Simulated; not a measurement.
# MnAs: the effect of fixed moment

The system is MnAs.

```
As Mn
1.0
     3.71000    0.00000    0.00000
    -1.85500    3.21295    0.00000
     0.00000    0.00000    5.69100
As Mn
2 2
Direct
  0.66667 0.33333 0.75000
  0.33333 0.66667 0.25000
  0.00000 0.00000 0.50000
  0.00000 0.00000 0.00000
```

Alike in all runs:

```yaml
Program: an electronic-structure code
Task: single point
Functional: PBEsol
Potentials_or_basis: built-in PAW
Cutoff: "420 eV (not typed: the program's choice for these potentials)"
k_mesh: 7 × 7 × 4
Occupations: fermi-dirac, width 0.05 eV
```

| fixed moment | spin | starting moments | energy over the lowest run (meV/atom) | pressure (GPa) |
| --- | --- | --- | --- | --- |
| 0 | collinear spin, program default start | - | 381.5 | -24.3 |
| 2 | collinear spin, ferromagnetic start | [0.0, 0.0, 1.0, 1.0] μB | 288.0 | -22.7 |
| 4 | collinear spin, ferromagnetic start | [0.0, 0.0, 2.0, 2.0] μB | 115.2 | -18.4 |
| 6 | collinear spin, ferromagnetic start | [0.0, 0.0, 3.0, 3.0] μB | 0.0 | -10.0 |
| 8 | collinear spin, ferromagnetic start | [0.0, 0.0, 4.0, 4.0] μB | 141.2 | 1.4 |
| 10 | collinear spin, ferromagnetic start | [0.0, 0.0, 5.0, 5.0] μB | 780.6 | 14.0 |
| 12 | collinear spin, ferromagnetic start | [0.0, 0.0, 6.0, 6.0] μB | ? | ? |
| 16 | collinear spin, ferromagnetic start | [0.0, 0.0, 8.0, 8.0] μB | 4968.7 | 61.4 |

Q: What does the run with fixed moment 12 give?

A: Energy over the lowest run 1667.9 meV/atom; pressure 28.2 GPa.

Worked out: A parabola through the other rows of the energy over the lowest run, of slope 572 meV/atom per unit of fixed moment there, gives 1975.6 meV/atom, against the run's 1667.9. A parabola through the other rows of the pressure, of slope 7.67 GPa per unit of fixed moment there, gives 26.8 GPa, against the run's 28.2.

Caveats: the total moment is fixed, so each spin has its own Fermi level; the PAW data sets come from PBE, with cores solved anew for the run's functional, which leaves a small shift of forces and pressure; the thresholds are loose for stress; the pressure on the cell as given is tens of GPa (some runs).

Cost: 8 timed runs behind this (PBEsol single point; inputs of 4 atoms) took 4.2 to 8.8 s of wall time each (median 6.5 s), on 2 threads of Arm Neoverse V1. Launch command: `dft run input.yaml --threads 2 --pin off --max-ram 5632MiB --backend cpu --events-out ev --progress --plain --runs-dir out`. The hosts were shared with other jobs. The program was a development build.
